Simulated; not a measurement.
**ZrRu: one input, then a changed one**

The cell is COD entry 1539013, as deposited and not checked against the literature; nothing was relaxed. The listed cell was then made from it by scaling, straining or moving an atom.

First run: DFT, PBE, all-electron LAPW, scalar-relativistic.

Command: `dft run input.yaml --threads 1 --pin off --max-ram 2048MiB --backend cpu --events-out ev --progress --plain --runs-dir out` The run took 31 s on 1 thread of Intel(R) Xeon(R) Platinum 8488C (Sapphire Rapids) (shared host), peak memory 0.54 GiB.

```yaml
crystal:
  lattice:
    - [3.2768607222, 0.0, 0.0]
    - [0.0, 3.2768607222, 0.0]
    - [0.0, 0.0, 3.2768607222]
  atoms:
    - { symbol: Zr, position: [0.5, 0.5, 0.5] }
    - { symbol: Ru, position: [0.0, 0.0, 0.0] }
kpoints:
  mp_grid: { grid: [13, 13, 13] }
scf:
  occupations: { method: fermi_dirac, width: 0.08 }
hamiltonian:
  xc: pbe
  pseudopotentials: { kind: all_electron, lapw: { basis_error: 0.00025 } }
output:
  forces: true
  stress: true
  eigenvalues: true
```

Result: converged; pressure -1.11 GPa; no gap on the k mesh; 12 SCF iterations.

The input is then changed:

```diff
@@ -10,8 +10,9 @@
   mp_grid: { grid: [13, 13, 13] }
 scf:
-  occupations: { method: fermi_dirac, width: 0.08 }
+  occupations: { method: tetrahedron }
 hamiltonian:
   xc: pbe
   pseudopotentials: { kind: all_electron, lapw: { basis_error: 0.00025 } }
+  hubbard: { sites: [{ species: Ru, l: d, u_eff: 5.0 }], double_counting: fll }
 output:
   forces: true
```

Task: What does the second run give?

Result: It converged; pressure 0.74 GPa; no gap on the k mesh; 10 SCF iterations.

The results part of its log:

```
SCF 1 converged in 10 iterations: F = -221219.224432 eV  dr2 = 4.78e-9
SCF converged after 10 iterations
Stability not checked: this state was not tested for a lower state beside it, because cold or Methfessel-Paxton smearing, or corrected tetrahedra, fill the levels in a way that the test cannot read (fill_not_monotonic; see scf.lower_state_search)
Free energy (F): -221219.224432 eV
Harris-Foulkes:  -221219.224432 eV  (|F-HF|=7.48e-9)
Internal energy: -221219.224434 eV  (E = F + TS)
E sigma→0 (E₀):  -221219.224432 eV
Entropy (-TS):   0.000002 eV (0.001 meV/atom)
Fermi energy:    20.249918 eV
--- Per-component energies (eV) ---
  E_band       = -6601.370315
  E_kinetic    = 229364.691785
  E_xc         = -6753.864469
  E_hubbard    = 4.173209  (on-site DFT+U / exact-exchange correction)
  E_vhub       = -10.544737  (the Hubbard potential's part of the band-sum identity)
  E_electrostatic = -443834.224959  (all electrons and nuclei)
  E_smearing   = 0.000002  (= −TS)
  E_closure    = 0.000000  (closes the sum)
  E_atoms      = -221205.755431  (free atoms, spherical and without spin; not in F)
  Σ components = -221219.224432   (vs F -221219.224432, Δ=0.00e0)
  Basis errors (estimates in eV, not in F): energy 6.2e-5 per atom: plane waves 4.7e-5 (2.5e-5 summed), levels above the bands 0.0e0, relativity 1.3e-8, radial functions 1.5e-5, core shells 8.1e-8; eigenvalues (radial functions only) 5.3e-7; not estimated: angular momenta, meshes, grids; target (lapw.basis_error) 2.5e-4; muffin-tin radii Zr 1.382 Å, Ru 1.456 Å
--- Forces (eV/Å), atoms counted from 1 ---
  atom   1  Zr    -0.00000000     0.00000000     0.00000000
  atom   2  Ru    -0.00000000     0.00000000     0.00000000
  max |Σ_I F_I| component: 4.86e-30 eV/Å
--- Stress (GPa, compression-positive) ---
        0.735810       0.000000       0.000000
        0.000000       0.735810       0.000000
        0.000000       0.000000       0.735810
  P = ⅓ Tr σ = 0.7358 GPa (7.358 kbar)
--- Band table (eV; the first three rows and the last of 84) ---
  k-point 0: bands = ["-378.8723", "-291.7535", "-291.7535", "-291.7535", "-248.0551", "-248.0551", "-247.9849", "-247.9849", "-247.9849", "-148.9191", "-148.9191", "-148.9132", "-148.9132", "-148.9132", "-51.3003", "-28.8985", "-21.3283", "-21.3283", "-21.3283", "-6.7090", "-6.7090", "-6.7090", "13.8306", "15.6985", "15.6985", "17.7656", "17.7656", "17.7656", "22.0928", "22.0928", "24.7470", "24.7470", "24.7470", "28.8321"]
  k-point 1: bands = ["-378.8723", "-291.7535", "-291.7535", "-291.7535", "-248.0551", "-248.0551", "-247.9849", "-247.9849", "-247.9849", "-148.9191", "-148.9191", "-148.9132", "-148.9132", "-148.9132", "-51.3001", "-28.8969", "-21.3318", "-21.3278", "-21.3278", "-6.7365", "-6.7091", "-6.7091", "13.9516", "15.7563", "15.7938", "17.7459", "17.7459", "17.7926", "21.9562", "22.1438", "24.3758", "24.3758", "24.6782", "28.4802"]
  k-point 2: bands = ["-378.8723", "-291.7535", "-291.7535", "-291.7535", "-248.0551", "-248.0551", "-247.9849", "-247.9849", "-247.9849", "-148.9191", "-148.9191", "-148.9132", "-148.9132", "-148.9132", "-51.2994", "-28.8925", "-21.3414", "-21.3263", "-21.3263", "-6.8118", "-6.7093", "-6.7093", "14.3025", "15.9274", "16.0616", "17.6947", "17.6947", "17.8697", "21.5739", "22.2797", "23.6020", "23.6020", "24.4873", "27.6297"]
  k-point 83: bands = ["-378.8724", "-291.7536", "-291.7536", "-291.7536", "-248.0551", "-248.0551", "-247.9849", "-247.9849", "-247.9849", "-148.9191", "-148.9191", "-148.9132", "-148.9132", "-148.9132", "-51.2871", "-28.7954", "-21.3876", "-21.3873", "-21.3873", "-7.1090", "-7.1090", "-7.1053", "16.3695", "16.4523", "16.4523", "18.4974", "18.4974", "18.5102", "20.7374", "20.7374", "25.0776", "25.0776", "27.2737", "29.6561"]
Occupation matrices written to <dir>
```
